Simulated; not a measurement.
Ta2O5, 7 atoms in the cell. It takes space group Pmmm (No. 47, orthorhombic). The conventional cell has a = 3.677 Å, b = 3.897 Å, c = 6.217 Å, α = 90.00°, β = 90.00°, γ = 90.00°. Ta (site symmetry mmm) is surrounded by 6 O at 1.84 to 1.98 Å. Around Ta (site symmetry mmm) lie 6 O at 1.95 to 2.16 Å. O (site symmetry mmm) has 2 Ta at 1.95 Å as nearest neighbours. Around O (site symmetry mmm) lie 2 Ta at 1.84 Å. O (site symmetry mmm) is surrounded by 2 Ta at 1.95 Å. Around O (site symmetry mm2) lie 3 Ta at 1.98 to 2.16 Å and 1 O at 2.25 Å. 

| Quantity | Value |
| --- | --- |
| Program | unnamed code |
| Task | relaxation of cell and atoms |
| Functional | BLYP |
| Dispersion | D3(BJ) |
| Potentials or basis | built-in PAW |
| Cutoff | 420 eV (not typed: the program's choice for these potentials) |
| k mesh | 7 × 7 × 5 |
| Occupations | fermi-dirac, width 0.05 eV |
| Spin | no spin polarisation |

Potentials or basis: built-in PAW.

Command:

```bash
$ dft run input.yaml --threads 4 --pin off --max-ram 11264MiB --backend cpu --events-out ev --progress --plain --runs-dir out
```

Hardware: 4 threads of Arm Neoverse V1 (shared host).

Task: How long does it take, and how much memory?

Result: Wall time 23 s on 4 threads of Arm Neoverse V1, on a shared host, peak memory 0.49 GiB. Counts: scf iterations 60, plane waves 1809, k points 48, bands 35, ion steps 9.
